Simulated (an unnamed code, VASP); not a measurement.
Given: the input of a run of VASP 6.6.1 on GaSb.

File INCAR:

```
SYSTEM = GaSb
AGGAC = 1.0
AGGAX = 1.0
ALDAC = 0.0
ALDAX = 1.0
ALGO = Normal
EDIFF = 1E-6
ENCUT = 520
GGA = B5
ISIF = 2
ISMEAR = -1
IVDW = 13
LASPH = .TRUE.
LCHARG = .FALSE.
LREAL = .FALSE.
LWAVE = .FALSE.
NBANDS = 16
NELM = 100
PREC = Accurate
SIGMA = 0.05
VDW_A1 = 0.44488865
VDW_A2 = 4.0933009
VDW_S6 = 1.0
VDW_S8 = 2.34076671
```

File KPOINTS:

```
k-points
0
G
  8 8 8
  0 0 0
```

The input POSCAR:

```
GaSb
1.0
    0.0000000000      3.1189956238      3.1189956238
    3.1189956238      0.0000000000      3.1189956238
    3.1189956238      3.1189956238      0.0000000000
Sb Ga
1 1
Direct
    0.7500000000      0.7500000000      0.7500000000
    0.0000000000      0.0000000000      0.0000000000
```

Potentials or basis: VASP PAW PBE potentials, release 64 (Sb, Ga_d).

Launch:

```console
$ cat potpaw_PBE.64/Sb/POTCAR potpaw_PBE.64/Ga_d/POTCAR > POTCAR
$ mpirun -np 1 vasp_std > vasp.out
```

Question: Translate it to the unnamed code. Potentials there: unnamed-code PAW.

Answer: As run (the cutoff follows the program's own potentials):

File input.yaml:

```yaml
crystal:
  lattice:
    - [0.0, 3.1189956238, 3.1189956238]
    - [3.1189956238, 0.0, 3.1189956238]
    - [3.1189956238, 3.1189956238, 0.0]
  atoms:
    - { symbol: Sb, position: [0.75, 0.75, 0.75] }
    - { symbol: Ga, position: [0.0, 0.0, 0.0] }
hamiltonian:
  xc: blyp
  pseudopotentials: { kind: paw }
  dispersion: d4
kpoints:
  mp_grid: { grid: [8, 8, 8] }
scf:
  occupations: { method: fermi_dirac, width: 0.05 }
output:
  forces: true
  stress: true
  eigenvalues: true
```

Potentials or basis: unnamed-code PAW.

Command:

```console
$ dft run input.yaml --threads 2 --pin off --max-ram 5120MiB --backend cpu --events-out ev --progress --plain --runs-dir out
```

Both were run:

|  | VASP | unnamed code | unnamed code less VASP |
| --- | --- | --- | --- |
| gap on the k mesh at the Fermi level (eV) | none | none | - |
| pressure (GPa) | -2.0 | -2.2 | -0.18 |
| dispersion energy (meV/atom) | -744.7 | -744.9 | -0.23 |

A gap of «none» marks a metal or a gap that the smearing closes. The two sets of potentials don't hold the same shells in valence.

Caveats: pairwise dispersion overbinds metals, which lowers pressure and volume; the PAW data sets were made with another functional, which shifts forces and pressure a little (VASP); this crystal is a semiconductor, whose small gap the functional closes, so the metal is an error of the method (VASP); the PAW data sets come from PBE, with cores solved anew for the run's functional, which leaves a small shift of forces and pressure (unnamed code). The runs have no spin-orbit coupling, so splittings on Sb are missing.

Cost of the runs:

|  | VASP | unnamed code |
| --- | --- | --- |
| wall time | not given | 2.1 s |
| run on | 1 core | 2 threads |
| processor | AMD EPYC 9R45 (Zen 5) | Arm Neoverse V1 |
| launch command | `mpirun -np 1 vasp_std > vasp.out` | `dft run input.yaml --threads 2 --pin off --max-ram 5120MiB --backend cpu --events-out ev --progress --plain --runs-dir out` |

Each run was timed once on a shared host, so it is rough. A run may also have computed things that aren't shown. The unnamed code was a development build. These times show the scale of the cost.
